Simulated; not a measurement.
# Ti2O: the cost of one run

Computed with an electronic-structure code (DFT PBE+U, PAW, plane waves, scalar-relativistic; U − J = 3 eV on Ti d, unless a step's input says otherwise).

### Step 1. The system as given

Symmetry: P-3m1, No. 164, trigonal system. The conventional cell has a = 2.919 Å, b = 2.919 Å, c = 4.713 Å, α = 90.00°, β = 90.00°, γ = 120.00°. Ti (site symmetry 3m) is surrounded by 3 O at 2.14 Å. O (site symmetry -3m) is surrounded by 6 Ti at 2.14 Å.

Structure file:

```
Ti O
1.0
     2.91940    0.00000    0.00000
    -1.45970    2.52827    0.00000
     0.00000    0.00000    4.71300
Ti O
2 1
Direct
  0.66667 0.33333 0.27874
  0.33333 0.66667 0.72126
  0.00000 0.00000 0.00000
```

In tables a label like O3 counts atoms in the order of input.yaml; a structure file may count by element.

Planned first: parallel moments, plain SCF; opposed moments +-, plain SCF; no spin polarisation; spin on, no moments given (the program may seed its own), plain SCF. What is tried next depends on their ends.

“Plain SCF” means no search for lower states. 

Moments by site are taken inside atomic spheres; the rest lies between them.

### Step 2. Parallel moments, plain SCF

input.yaml reads:

```yaml
crystal:
  lattice:
    - [2.91939802, 0.0, 0.0]
    - [-1.45969901, 2.52827285, 0.0]
    - [0.0, 0.0, 4.713]
  atoms:
    - { symbol: Ti, position: [0.66666667, 0.33333333, 0.27874], spin: 1.0 }
    - { symbol: Ti, position: [0.33333333, 0.66666667, 0.72126], spin: 1.0 }
    - { symbol: O, position: [0.0, 0.0, 0.0] }
magnetization:
  spin_polarized: true
hamiltonian:
  xc: pbe
  pseudopotentials: { kind: paw }
  hubbard: { sites: [{ species: Ti, l: d, u_eff: 3.0 }] }
basis:
  ecutwfc: 420
kpoints:
  mp_grid: { grid: [9, 9, 5] }
scf:
  occupations: { method: fermi_dirac, width: 0.05 }
  lower_state_search: "off"
output:
  forces: true
  stress: true
  write_density: true
  write_potential: true
  elf: true
  volumetric_format: npy
```

Started as:

```console
dft run input.yaml --threads 2 --pin off --max-ram 5120MiB --backend cpu --events-out ev --progress --plain --runs-dir out
```

Q: Estimate wall time and peak memory on 2 threads of Arm Neoverse V2, shared host.

About 5.1 s, with a peak of 0.37 GiB.
